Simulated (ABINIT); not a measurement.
# BW (Cmcm) in ABINIT: notebook

The runs below take BW through relaxation of cell and atoms, single point, with LDA.

Program: ABINIT 10.8.3 (patched build). These are calculated values, not measurements. Logs are shortened: lines on timing, memory, paths and dates and some standing lists are left out, and cuts for length are marked. The log counts tension as positive stress, the text compression.

## (1) The structure

The structure is orthorhombic, space group Cmcm (No. 63). The conventional cell has a = 3.162 Å, b = 8.482 Å, c = 3.095 Å, α = 90.00°, β = 90.00°, γ = 90.00°. Around W (site symmetry m2m) lie 7 B at 2.32 to 2.50 Å. Around B (site symmetry m2m) lie 2 B at 1.86 Å.

The cell comes from a database or a generator and needn't be the stable form of this composition.

## (2) Relaxation of cell and atoms, LDA

The input, run.abi:

```
# Pseudopotentials
pp_dirpath "./"
pseudos "W.upf, B.upf"

# Structure
acell 8.5532449306 8.5532449306 5.8489414061
rprim
     0.3492802447    -0.9370183086     0.0000000000
     0.3492802447     0.9370183086     0.0000000000
     0.0000000000     0.0000000000     1.0000000000
ntypat 2
znucl 74 5
natom 4
typat 1 1 2 2
chkprim 0
chksymtnons 0
tolsym 1.0e-6
xred
   0.1446147700   0.8553852300            1/4
   0.8553852300   0.1446147700            3/4
   0.4389781600   0.5610218400            1/4
   0.5610218400   0.4389781600            3/4

# Plane-wave basis
ecut 1034.032677 eV
ecutsm 0.5

# k points
kptopt 1
ngkpt 7 7 7
nshiftk 1
shiftk 0.0 0.0 0.0

# Exchange and correlation
ixc 7

# Bands and occupations
nband 21
occopt 3
tsmear 0.05 eV

# SCF cycle
nstep 80
tolvrs 1.0e-12

# Output
iomode 3
prteig 0
prtebands 0
prtwf 0
prtden 0

# Relaxation
ionmov 2
optcell 2
ntime 50
tolmxf 2.0e-5
dilatmx 1.08
```

Potentials or basis: PseudoDojo NC SR LDA v0.4.1 standard.

On the command line:

```console
$ mpirun --bind-to none -np 4 abinit run.abi > log 2>&1
```

run.abo:

```text
.Version 10.8.3 of ABINIT
 Symmetries : space group Cm c m (# 63); Bravais oC (1-face-center ortho.)
================================================================================
 Values of the parameters that define the memory need of the present run
     intxc =       0    ionmov =       2      iscf =       7    lmnmax =       8
     lnmax =       8     mgfft =      54  mpssoang =       4    mqgrid =    3001
     natom =       4  nloc_mem =       1    nspden =       1   nspinor =       1
    nsppol =       1      nsym =       8    n1xccc =    2501    ntypat =       2
    occopt =       3   xclevel =       1
       mpw =        3971          nfft =      104976          nkpt =          64
================================================================================
================================================================================

--------------------------------------------------------------------------------
------------- Echo of variables that govern the present computation ------------
--------------------------------------------------------------------------------
 -outvars: echo values of preprocessed input variables --------
            acell      8.5532449306E+00  8.5532449306E+00  5.8489414061E+00 Bohr
              amu      1.83850000E+02  1.08110000E+01
          chkprim           0
      chksymtnons           0
          dilatmx      1.08000000E+00
             ecut      3.80000000E+01 Hartree
           ecutsm      5.00000000E-01 Hartree
           ionmov           2
                       outvar_i_n : Printing only first  50 k-points.
              ixc           7
                       outvar_i_n : Printing only first  50 k-points.
         kptrlatt        7    0    0      0    7    0      0    0    7
          kptrlen      4.09425898E+01
            natom           4
            nband          21
            ngfft          54      54      36
             nkpt          64
            nstep          80
             nsym           8
            ntime          50
           ntypat           2
                       prtocc : prtvol=0, do not print more k-points.
           occopt           3
          optcell           2
           prtden           0
        prtebands           0
           prteig           0
            prtwf           0
            rprim      3.4928024470E-01 -9.3701830860E-01  0.0000000000E+00
                       3.4928024470E-01  9.3701830860E-01  0.0000000000E+00
                       0.0000000000E+00  0.0000000000E+00  1.0000000000E+00
          spgroup          63
           tolmxf      2.00000000E-05
           tolsym      1.00000000E-06
           tolvrs      1.00000000E-12
           tsmear      1.83746611E-03 Hartree
            typat      1  1  2  2
                       outvars : Printing only first  50 k-points.
           xangst      1.5809060590E+00  3.0144597407E+00  7.7378162448E-01
                       1.5809060590E+00 -3.0144597407E+00  2.3213448734E+00
                       1.5809060590E+00  5.1760136453E-01  7.7378162448E-01
                       1.5809060590E+00 -5.1760136453E-01  2.3213448734E+00
            xcart      2.9874794823E+00  5.6965033275E+00  1.4622353515E+00
                       2.9874794823E+00 -5.6965033275E+00  4.3867060546E+00
                       2.9874794823E+00  9.7812482136E-01  1.4622353515E+00
                       2.9874794823E+00 -9.7812482136E-01  4.3867060546E+00
             xred      1.4461477000E-01  8.5538523000E-01  2.5000000000E-01
                       8.5538523000E-01  1.4461477000E-01  7.5000000000E-01
                       4.3897816000E-01  5.6102184000E-01  2.5000000000E-01
                       5.6102184000E-01  4.3897816000E-01  7.5000000000E-01
            znucl       74.00000    5.00000

================================================================================

 chkinp: Checking input parameters for consistency.

================================================================================
== DATASET  1 ==================================================================

--- !DatasetInfo
iteration_state: {dtset: 1, }
dimensions: {natom: 4, nkpt: 64, mband: 21, nsppol: 1, nspinor: 1, nspden: 1, mpw: 3971, }
[... 20 lines left out ...]
- pspini: atom type   1  psp file is ./W.upf
  74.00000  14.00000  180309                  znucl, zion, pspdat
12 -1012 3 -1 1380                            pspcod,pspxc,lmax,lloc,mmax
     nproj     2     2     2     2

- pspini: atom type   2  psp file is ./B.upf
   5.00000   3.00000  180309                  znucl, zion, pspdat
12 -1012 1 -1 1498                            pspcod,pspxc,lmax,lloc,mmax
     nproj     2     2     0     0

   9.83944080E+02                                ecore*ucvol(ha*bohr**3)
--------------------------------------------------------------------------------

================================================================================

=== [ionmov= 2] Broyden-Fletcher-Goldfarb-Shanno method (forces)
================================================================================

--- Iteration: ( 1/50) Internal Cycle: (1/1)
--------------------------------------------------------------------------------

---SELF-CONSISTENT-FIELD CONVERGENCE--------------------------------------------
[... 1330 lines left out ...]
 Difference of energy with previous step (new-old):
           Absolute (Ha)=-5.34669E-10
           Relative     =-3.38772E-12

 At Broyd/MD step  12, gradients are converged :
  max grad (force/stress) = 7.2171E-06 < tolmxf= 2.0000E-05 ha/bohr (free atoms)

================================================================================

 ----iterations are completed or convergence reached----

 Mean square residual over all n,k,spin=   13.259E-10; max=  16.405E-07
 reduced coordinates (array xred) for    4 atoms
       0.145276283915      0.854723716085      0.250000000000
       0.854723716085      0.145276283915      0.750000000000
       0.439331800956      0.560668199044      0.250000000000
       0.560668199044      0.439331800956      0.750000000000
 rms dE/dt=  5.4122E-06; max dE/dt=  7.9961E-06; dE/dt below (all hartree)
    1      -0.000007996094      0.000007996094      0.000000000000
    2       0.000007996094     -0.000007996094      0.000000000000
    3      -0.000004892712      0.000004892712      0.000000000000
    4       0.000004892712     -0.000004892712      0.000000000000

 cartesian coordinates (angstrom) at end:
    1      1.56782324118455     2.98094178639069     0.76439172324165
    2      1.56782324118455    -2.98094178639069     2.29317516972496
    3      1.56782324118455     0.50982880882863     0.76439172324165
    4      1.56782324118455    -0.50982880882863     2.29317516972496

 cartesian forces (hartree/bohr) at end:
    1     -0.00000000000000    -0.00000100703774    -0.00000000000000
    2      0.00000000000000     0.00000100703774    -0.00000000000000
    3     -0.00000000000000    -0.00000061619409    -0.00000000000000
    4      0.00000000000000     0.00000061619409    -0.00000000000000
 frms,max,avg= 4.8197859E-07 1.0070377E-06   0.000E+00  0.000E+00  0.000E+00 h/b

 cartesian forces (eV/Angstrom) at end:
    1     -0.00000000000000    -0.00005178396281    -0.00000000000000
    2      0.00000000000000     0.00005178396281    -0.00000000000000
    3     -0.00000000000000    -0.00003168597416    -0.00000000000000
    4      0.00000000000000     0.00003168597416    -0.00000000000000
 frms,max,avg= 2.4784336E-05 5.1783963E-05   0.000E+00  0.000E+00  0.000E+00 e/A
 length scales=  8.474957547814  8.474957547814  5.777964039350 bohr
              =  4.484754394631  4.484754394631  3.057566892967 angstroms
 Fermi (or HOMO) energy (hartree) =   0.70387   Average Vxc (hartree)=  -0.53032
 Eigenvalues (hartree) for nkpt=  64  k points:
 kpt#   1, nband= 21, wtk=  0.00292, kpt=  0.0000  0.0000  0.0000 (reduced coord)
  -2.03717   -2.03270   -0.74034   -0.72507   -0.72421   -0.71546   -0.70791   -0.70783
   0.17830    0.36830    0.49447    0.51701    0.52692    0.53373    0.59889    0.65429
   0.67763    0.70334    0.74899    0.75087    0.78834
      occupation numbers for kpt#   1
   2.00000    2.00000    2.00000    2.00000    2.00000    2.00000    2.00000    2.00000
   2.00000    2.00000    2.00000    2.00000    2.00000    2.00000    2.00000    2.00000
   2.00000    1.14332    0.00000    0.00000    0.00000
 prteigrs : prtvol=0 or 1, do not print more k-points.

--- !EnergyTerms
iteration_state     : {dtset: 1, itime: 12, icycle: 1, }
comment             : Components of total free energy in Hartree
kinetic             :  4.52031285904732E+01
hartree             :  1.72936742518761E+01
xc                  : -3.55964430744862E+01
Ewald energy        : -1.26724760484978E+02
psp_core            :  3.61940748534983E+00
local_psp           : -8.71126551793476E+01
non_local_psp       :  2.54925208965610E+01
internal            : -1.57825127514552E+02
'-kT*entropy'       : -4.22462328159979E-04
total_energy        : -1.57825549976880E+02
total_energy_eV     : -4.29465199990526E+03
band_energy         : -7.87114904337350E+00
...

 rms coord change=  4.3308E-04   atom, delta coord (reduced):
     1        0.000661513915     -0.000661513915      0.000000000000
     2       -0.000661513915      0.000661513915      0.000000000000
     3        0.000353640956     -0.000353640956      0.000000000000
     4       -0.000353640956      0.000353640956      0.000000000000

 Cartesian components of stress tensor (hartree/bohr^3)
  sigma(1 1)=  4.15281118E-08  sigma(3 2)=  0.00000000E+00
  sigma(2 2)=  4.31757445E-08  sigma(3 1)=  0.00000000E+00
  sigma(3 3)=  7.21708994E-08  sigma(2 1)=  0.00000000E+00

-Cartesian components of stress tensor (GPa)         [Pressure= -1.5385E-03 GPa]
- sigma(1 1)=  1.22179923E-03  sigma(3 2)=  0.00000000E+00
- sigma(2 2)=  1.27027426E-03  sigma(3 1)=  0.00000000E+00
- sigma(3 3)=  2.12334117E-03  sigma(2 1)=  0.00000000E+00

== END DATASET(S) ==============================================================
================================================================================

 -outvars: echo values of variables after computation  --------
            acell      8.4749575478E+00  8.4749575478E+00  5.7779640393E+00 Bohr
           etotal     -1.5782554998E+02
            fcart     -3.6038103376E-22 -1.0070377431E-06 -0.0000000000E+00
                       2.3596809023E-22  1.0070377431E-06 -0.0000000000E+00
                      -8.5738723355E-23 -6.1619409117E-07 -0.0000000000E+00
                       2.1015166688E-22  6.1619409117E-07 -0.0000000000E+00
            rprim      3.4958954342E-01 -9.3690295716E-01  0.0000000000E+00
                       3.4958954342E-01  9.3690295716E-01  0.0000000000E+00
                       0.0000000000E+00  0.0000000000E+00  1.0000000000E+00
           strten      4.1528111817E-08  4.3175744450E-08  7.2170899394E-08
                       0.0000000000E+00  0.0000000000E+00  0.0000000000E+00
           xangst      1.5678232412E+00  2.9809417864E+00  7.6439172324E-01
                       1.5678232412E+00 -2.9809417864E+00  2.2931751697E+00
                       1.5678232412E+00  5.0982880883E-01  7.6439172324E-01
                       1.5678232412E+00 -5.0982880883E-01  2.2931751697E+00
             xred      1.4527628392E-01  8.5472371608E-01  2.5000000000E-01
                       8.5472371608E-01  1.4527628392E-01  7.5000000000E-01
                       4.3933180096E-01  5.6066819904E-01  2.5000000000E-01
                       5.6066819904E-01  4.3933180096E-01  7.5000000000E-01
 Calculation completed.
```

Wall time 6.3 min (4 MPI ranks of AMD EPYC 9R45 (Zen 5), shared host); peak memory 0.4 GiB.

What came out:

* Free energy: -4294.6520 eV
* Relaxed volume: 10.07 Å³/atom
* Relaxed cell: a = 4.485 Å, b = 4.485 Å, c = 3.058 Å, α = 90.00°, β = 90.00°, γ = 139.08°
* Space group after relaxing (to 0.05 Å): Cmcm (No. 63)
* Energy gained by relaxing: 10.5 meV/atom
* Ionic steps: 12
* Pressure after relaxing: 0.0 GPa
* Band gap on the k mesh: none (metal or under the smearing width)

Step by step:
| step | energy change (eV) | largest force (eV/Å) | pressure (GPa) | volume (Å³) |
| --- | --- | --- | --- | --- |
| 1 | 0.0000 | 0.0997 | -10.41 | 41.50 |
| 2 | -0.0407 | 0.1608 | 0.91 | 40.20 |
| 3 | -0.0414 | 0.0999 | 0.02 | 40.29 |
| 4 | -0.0417 | 0.0301 | -0.19 | 40.31 |
| 5 | -0.0418 | 0.0223 | -0.07 | 40.29 |
| 6 | -0.0418 | 0.0178 | 0.01 | 40.28 |
| 7 | -0.0418 | 0.0087 | 0.06 | 40.28 |
| 8 | -0.0418 | 0.0046 | 0.04 | 40.28 |
| 9 | -0.0418 | 0.0015 | 0.01 | 40.28 |
| 10 | -0.0418 | 0.0004 | 0.00 | 40.28 |
| 11 | -0.0418 | 0.0000 | 0.00 | 40.28 |
| 12 | -0.0418 | 0.0001 | 0.00 | 40.28 |

Final structure:
```yaml
crystal:
  lattice:
    - [1.56782, -4.20178, 0.00000]
    - [1.56782, 4.20178, 0.00000]
    - [0.00000, 0.00000, 3.05757]
  atoms:
    - { symbol: W, position: [0.14528, 0.85472, 0.25000] }
    - { symbol: W, position: [0.85472, 0.14528, 0.75000] }
    - { symbol: B, position: [0.43933, 0.56067, 0.25000] }
    - { symbol: B, position: [0.56067, 0.43933, 0.75000] }
```

## (3) Single point, LDA (cell relaxed)

The input, run.abi:

```
# Pseudopotentials
pp_dirpath "./"
pseudos "W.upf, B.upf"

# Structure
acell 3*1.0 Angstrom
rprim
     1.5678232400    -4.2017796600     0.0000000000
     1.5678232400     4.2017796600     0.0000000000
     0.0000000000     0.0000000000     3.0575669000
ntypat 2
znucl 74 5
natom 4
typat 1 1 2 2
xcart
     1.5678232400     2.9809418232     0.7643917250
     1.5678232400    -2.9809418232     2.2931751750
     1.5678232400     0.5098288175     0.7643917250
     1.5678232400    -0.5098288175     2.2931751750 Angstrom
chkprim 0
chksymtnons 0
tolsym 1.0e-6

# Plane-wave basis
ecut 38.0

# k points
kptopt 1
ngkpt 7 7 7
nshiftk 1
shiftk 0.0 0.0 0.0

# Exchange and correlation
ixc 7

# Bands and occupations
nband 21
occopt 3
tsmear 0.05 eV

# SCF cycle
nstep 100
tolvrs 1.0e-10

# Output
iomode 3
prtwf 0
prtden 0
prteig 0
prtebands 0
enunit 1
```

Potentials or basis: PseudoDojo NC SR LDA v0.4.1 standard.

On the command line:

```console
$ mpirun --bind-to none -np 4 abinit run.abi > log 2>&1
```

Run time: 32 s. Hardware: 4 MPI ranks of AMD EPYC 9R45 (Zen 5), shared host; peak memory 0.32 GiB.

It converged, with:

* Free energy: -4294.6524 eV
* Pressure: -0.2 GPa
* Band gap on the k mesh: none (metal or under the smearing width)
* Valence electrons inside the program's atomic spheres: W 10.28; B 2.81

Levels at points of the mesh, in eV from the Fermi level:
| k point | band 15 | band 16 | band 17 | band 18 | band 19 | band 20 |
| --- | --- | --- | --- | --- | --- | --- |
| (0.00, 0.00, 0.00) | -2.86 | -1.35 | -0.71 | -0.01 | 1.23 | 1.28 |

Spin-orbit coupling is left out, which matters for the levels of W.
